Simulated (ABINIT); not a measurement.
The system is NiPt.

```xyz
2
Lattice="1.3536 0.7815 4.2296 -1.3536 0.7815 4.2296 0.0000 -1.5630 4.2296" Properties=species:S:1:pos:R:3 pbc="T T T"
Pt    0.0000    0.0000    6.3445
Ni    0.0000    0.0000    0.0000
```

The cell comes from a database or a generator and needn't be the stable form of this composition.

Base run:

* Program: ABINIT 10.8.3 (patched build)
* Functional: LDA
* Potentials or basis: PseudoDojo NC SR LDA v0.4.1 standard
* Cutoff: 1252 eV
* k mesh: 12 × 12 × 12
* Occupations: methfessel-paxton, width 0.2 eV
* Spin: collinear spin, ferromagnetic start
* Starting moments: [0.0, 1.0] μB

Its results: band gap on the k mesh none (metal or under the smearing width); pressure -14.2 GPa; net moment 0.93 μB per cell; site moments Pt +0.20; Ni +0.76 μB.

The run is repeated on the same cell with these changes: k mesh from 12 × 12 × 12 to 8 × 8 × 8; occupations from methfessel-paxton, width 0.2 eV to fermi-dirac, width 0.05 eV. What comes out?

Band gap on the k mesh none (metal or under the smearing width); pressure -13.4 GPa; net moment 1.11 μB per cell; site moments Pt +0.29; Ni +0.84 μB.

Caveats: small starting moments can end in a higher magnetic state in this program.

Timing: of two timed runs behind this (inputs of 2 atoms), the shorter took 5.8 min of wall time and the longer 30 min, on 4 MPI ranks of Intel Xeon Platinum 8259CL (Skylake/Cascade Lake). For example: LDA single point, 5.8 min. The hosts were shared with other jobs, which can slow a run.
